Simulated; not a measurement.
¹³⁷Ba fingerprints of the forms of BaF2

Level of theory: DFT, PBE, plane waves and PAW, scalar-relativistic, 420 eV cutoff. Q(¹³⁷Ba) = 236.0 mb, I = 3/2. The cells come from the COD and the Materials Project (computed, not necessarily observed phases), with the atoms as given or relaxed (PBE, cell held). Spin–orbit coupling is left out, which moves gradients at and beside heavy atoms (Ba) by some per cent and at some sites by far more.

Q: Rank the structures by their largest ¹³⁷Ba |C_Q|, smallest first.
A.
BaF2
Space group Pnma (No. 62); a = 6.7135, b = 4.0526, c = 7.9785 Å.

```
site  Wyckoff  site symmetry       x       y       z
  Ba       4c            .m.  0.2492  0.7500  0.1168
  F5       4c            .m.  0.0304  0.2500  0.3296
  F6       4c            .m.  0.6423  0.2500  0.5693
```
B.
BaF2
Space group Fm-3m (No. 225); a = 6.2001 Å.

```csv
site,Wyckoff,site symmetry,x,y,z
Ba,4a,m-3m,0.0000,0.0000,0.0000
F,8c,-43m,0.2500,0.2500,0.2500
```

A: B (0 MHz), A (41.7 MHz).

Run times: of two timed runs behind this (inputs of 3 to 12 atoms), the shorter needed 4 s of wall time and the longer 17 s, on one thread of Arm Neoverse V1 or Arm Neoverse V2. The hosts were shared, and the program was a development build.
